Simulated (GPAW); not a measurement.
A run of GPAW 26.7.0 is set up as follows.

The input run.py:

```python
from ase.dft.bandgap import bandgap
from ase.io import read, write
from gpaw import GPAW, PW
from gpaw.response.df import DielectricFunction

atoms = read('AlPt3.xyz')

calc = GPAW(mode=PW(450),
            xc='PBE',
            kpts={'size': (6, 6, 6), 'gamma': True},
            occupations={'name': 'fermi-dirac', 'width': 0.05},
            nbands=45,
            convergence={'density': 1e-06},
            maxiter=150,
            txt='gpaw.txt')
atoms.calc = calc
energy = atoms.get_potential_energy()
calc.write('gs.gpw')
write('result.traj', atoms)
print(f'Energy: {energy:.6f} eV')
print('Fermi level:', round(calc.get_fermi_level(), 4), 'eV')
print(f'Gap: {bandgap(calc)[0]:.4f} eV, direct: {bandgap(calc, direct=True)[0]:.4f} eV')

dense = calc.fixed_density(kpts={'size': (11, 11, 11), 'gamma': True},
                           nbands=72, convergence={'bands': 66, 'eigenstates': 1e-7},
                           update_fermi_level=True, txt='dense.txt')
dense.write('dense.gpw', mode='all')

df = DielectricFunction('dense.gpw', frequencies={'type': 'nonlinear', 'domega0': 0.05, 'omega2': 10},
                        eta=0.1, ecut=50, nbands=66, rate='eta', txt='df.txt')
for direction in ['x']:
    df.get_dielectric_function(xc='RPA', direction=direction, filename=f'df_{direction}.csv')
```

The input AlPt3.xyz:

```xyz
4
Lattice="3.9156936281 0.0000000000 0.0000000000 0.0000000000 3.9156936281 0.0000000000 0.0000000000 0.0000000000 3.9156936281" Properties=species:S:1:pos:R:3 pbc="T T T"
Pt     1.9578468140      0.0000000000      1.9578468140
Pt     1.9578468140      1.9578468140      0.0000000000
Pt     0.0000000000      1.9578468140      1.9578468140
Al     0.0000000000      0.0000000000      0.0000000000
```

Potentials or basis: GPAW PAW data sets (gpaw-data 1.2.1), pw.

Run with:

```sh
$ OMP_NUM_THREADS=1 python run.py
```

(1) Estimate the band gap on the k mesh.

Results:

(1) none (metal or under the smearing width).

Caveat: the intraband term hangs on this k mesh; the long-wavelength limit can be off by several per cent where d states take part; independent-particle spectra lack excitons.

The GPAW run behind this (4 atoms in its input) took 3.4 min of wall time on one thread of Arm Neoverse V1. The host was shared, so the time is rough.
